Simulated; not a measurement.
The system is B2W.

```
CELL_PARAMETERS angstrom
3.02000 0.00000 0.00000
-1.51000 2.61540 0.00000
0.00000 0.00000 3.05000
ATOMIC_POSITIONS crystal
W 0.00000 0.00000 0.00000
B 0.66667 0.33333 0.50000
B 0.33333 0.66667 0.50000
```

Base run:

```yaml
Program: an electronic-structure code
Functional: PBEsol
Potentials_or_basis: all-electron LAPW, scalar-relativistic
Cutoff: 285 eV (chosen from the basis error)
Basis_error_allowed: 0.002 eV/atom
k_mesh: 10 × 10 × 9
Occupations: fermi-dirac, width 0.05 eV
Spin: no spin polarisation
```

Its results: pressure 29.6 GPa.

Problem. After a change of settings the same cell gave: pressure 46.1 GPa. Which change was it?
A. potentials or basis from all-electron LAPW, scalar-relativistic to all-electron PAW datasets made for the crystal
B. potentials or basis from all-electron LAPW, scalar-relativistic to all-electron LAPW, non-relativistic
C. potentials or basis from all-electron LAPW, scalar-relativistic to all-electron LAPW, inner shells corrected to Dirac's equation

Solution. B.

Caveats: the pressure on the cell as given is tens of GPa; relativity is left out, which matters for the heavier elements (some runs).

The runs don't all hold the same shells in valence.

Time and hardware: 4 timed runs behind this (PBEsol band structure; inputs of 3 atoms) took 8.7 to 13 s of wall time each, on 2 threads of Arm Neoverse V2. Launch command: `dft run input.yaml --threads 2 --pin off --max-ram 8192MiB --backend cpu --events-out ev --progress --plain --runs-dir out`. The hosts were shared, so the times are rough. The program was a development build.
